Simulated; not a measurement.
Zn2CuAs2O8: relaxation

Run with:

```bash
dft run input.yaml --threads 2 --pin off --max-ram 2560MiB --backend cpu --events-out ev --progress --plain --runs-dir out
```

The input file (plane waves):

```yaml
crystal:
  lattice:
    - [5.044065, 0.0, 0.0]
    - [0.466611, 6.672792, 0.0]
    - [-2.009916, -1.746257, 4.527261]
  atoms:
    - { symbol: Zn, position: [0.2285, 0.1858, 0.7347] }
    - { symbol: Zn, position: [0.7715, 0.8142, 0.2653] }
    - { symbol: Cu, position: [0.5, 0.5, 0.5] }
    - { symbol: As, position: [0.8652, 0.275, 0.1384] }
    - { symbol: As, position: [0.1348, 0.725, 0.8616] }
    - { symbol: O, position: [0.1774, 0.3353, 0.1255] }
    - { symbol: O, position: [0.8226, 0.6647, 0.8745] }
    - { symbol: O, position: [0.9097, 0.1217, 0.3352] }
    - { symbol: O, position: [0.0903, 0.8783, 0.6648] }
    - { symbol: O, position: [0.6455, 0.1573, 0.8019] }
    - { symbol: O, position: [0.3545, 0.8427, 0.1981] }
    - { symbol: O, position: [0.728, 0.5055, 0.292] }
    - { symbol: O, position: [0.272, 0.4945, 0.708] }
kpoints:
  mp_grid: { grid: [4, 3, 4], shift: [0.0, 0.0, 0.0] }
magnetization:
  spin_polarized: false
scf:
  occupations: { method: fermi_dirac }
  lower_state_search: "off"
hamiltonian:
  pseudopotentials: { kind: paw }
  xc: pbe
basis:
  ecutwfc: 420
  fft_grid_basis: typed
relax:
  max_steps: 60
  cell: { p_target: 0.0 }
output:
  forces: true
  stress: true
  eigenvalues: true
  populations: true
  elf: true
  write_potential: true
  volumetric_format: npy
  dos:
    e_range: [-12, 8]
    de: 0.05
    projected: { site_lists: { As: [As], Cu: [Cu], O: [O], Zn: [Zn] } }
  bader: false
checkpoint:
  read: saved_state
```

Origin of the cell: a database entry, scaled a little.

The smearing width isn't typed, so it takes its default of 0.1 eV.

The saved state is a converged single point of the same cell.

Steps («new basis» is an SCF on plane waves selected anew at the same cell):

```json
{"step": "1", "ΔF (meV/atom)": "0.0", "max force component (eV/Å)": "2.984", "P (GPa)": "13.93", "volume (Å³)": "152.38", "SCF iterations": "10", "step was": "accepted"}
{"step": "2", "ΔF (meV/atom)": "-39.7", "max force component (eV/Å)": "1.246", "P (GPa)": "5.41", "volume (Å³)": "159.28", "SCF iterations": "10", "step was": "accepted"}
{"step": "3", "ΔF (meV/atom)": "-49.1", "max force component (eV/Å)": "0.189", "P (GPa)": "0.51", "volume (Å³)": "163.20", "SCF iterations": "10", "step was": "accepted"}
{"step": "4", "ΔF (meV/atom)": "-49.4", "max force component (eV/Å)": "0.104", "P (GPa)": "-0.15", "volume (Å³)": "163.31", "SCF iterations": "9", "step was": "accepted"}
{"step": "5", "ΔF (meV/atom)": "-49.5", "max force component (eV/Å)": "0.056", "P (GPa)": "0.06", "volume (Å³)": "163.58", "SCF iterations": "10", "step was": "accepted"}
{"step": "6", "ΔF (meV/atom)": "-49.5", "max force component (eV/Å)": "0.011", "P (GPa)": "-0.01", "volume (Å³)": "163.56", "SCF iterations": "7", "step was": "accepted"}
{"step": "7", "ΔF (meV/atom)": "-49.6", "max force component (eV/Å)": "0.008", "P (GPa)": "0.01", "volume (Å³)": "163.51", "SCF iterations": "7", "step was": "accepted"}
{"step": "8", "ΔF (meV/atom)": "-55.0", "max force component (eV/Å)": "0.010", "P (GPa)": "0.63", "volume (Å³)": "163.51", "SCF iterations": "12", "step was": "new basis"}
{"step": "9", "ΔF (meV/atom)": "-54.5", "max force component (eV/Å)": "0.059", "P (GPa)": "-0.19", "volume (Å³)": "165.54", "SCF iterations": "9", "step was": "accepted"}
{"step": "10", "ΔF (meV/atom)": "-54.8", "max force component (eV/Å)": "0.008", "P (GPa)": "0.00", "volume (Å³)": "165.14", "SCF iterations": "6", "step was": "accepted"}
{"step": "11", "ΔF (meV/atom)": "-55.3", "max force component (eV/Å)": "0.008", "P (GPa)": "0.02", "volume (Å³)": "165.14", "SCF iterations": "11", "step was": "new basis"}
{"step": "12", "ΔF (meV/atom)": "-55.3", "max force component (eV/Å)": "0.014", "P (GPa)": "0.00", "volume (Å³)": "165.30", "SCF iterations": "11", "step was": "rejected"}
{"step": "13", "ΔF (meV/atom)": "-55.3", "max force component (eV/Å)": "0.006", "P (GPa)": "0.01", "volume (Å³)": "165.24", "SCF iterations": "12", "step was": "accepted"}
{"step": "14", "ΔF (meV/atom)": "-55.4", "max force component (eV/Å)": "0.005", "P (GPa)": "0.01", "volume (Å³)": "165.24", "SCF iterations": "8", "step was": "new basis"}
```

The starting structure.

Space group P-1 (No. 2); the run's cell has a = 5.044 Å, b = 6.689 Å, c = 5.252 Å, α = 111.00°, β = 112.50°, γ = 86.00°. Shortest distances: As–O 1.61 Å, Cu–O 1.87 Å, O–Zn 2.00 Å, O–O 2.65 Å, As–Zn 3.05 Å, As–Cu 3.08 Å.

The relaxed structure.

Space group P-1 (No. 2); the run's cell has a = 5.147 Å, b = 6.853 Å, c = 5.411 Å, α = 109.93°, β = 112.30°, γ = 87.39°. Shortest distances: As–O 1.69 Å, Cu–O 1.92 Å, O–Zn 1.97 Å, O–O 2.60 Å, As–Zn 3.12 Å, As–Cu 3.14 Å.

```yaml
crystal:
  lattice:
    - [5.14665, -0.06172, -0.02479]
    - [0.39446, 6.84200, 0.02715]
    - [-2.05168, -1.74746, 4.69170]
  atoms:
    - { symbol: Zn, position: [0.22553, 0.18922, 0.74509] }
    - { symbol: Zn, position: [0.77447, 0.81078, 0.25491] }
    - { symbol: Cu, position: [0.50000, 0.50000, 0.50000] }
    - { symbol: As, position: [0.86215, 0.27603, 0.14844] }
    - { symbol: As, position: [0.13785, 0.72397, 0.85156] }
    - { symbol: O, position: [0.17861, 0.33459, 0.12911] }
    - { symbol: O, position: [0.82139, 0.66541, 0.87089] }
    - { symbol: O, position: [0.91353, 0.12339, 0.35440] }
    - { symbol: O, position: [0.08647, 0.87661, 0.64560] }
    - { symbol: O, position: [0.62577, 0.15092, 0.81479] }
    - { symbol: O, position: [0.37423, 0.84908, 0.18521] }
    - { symbol: O, position: [0.73242, 0.50611, 0.29615] }
    - { symbol: O, position: [0.26758, 0.49389, 0.70385] }
```

| Quantity | Value |
| --- | --- |
| Free energy lowered by | 55.4 meV/atom |
| Volume change | 8.44 % |
| Final pressure | 0.01 GPa |
| Relaxation steps listed | 14 |
| Formation energy (elements under the same functional, gases as molecules, uncorrected) | -1.179 eV/atom |

Caveats: no moments, though an odd count or open d shells may carry them; the database entry stands far from equilibrium and may be faulty; the k mesh is coarse if the cell is a metal; the relaxation held the start's symmetry, so the end may be a saddle point.

Time: 3.9 min on 2 threads of Arm Neoverse V1, on a shared host, peak memory 0.66 GiB, from a saved density.
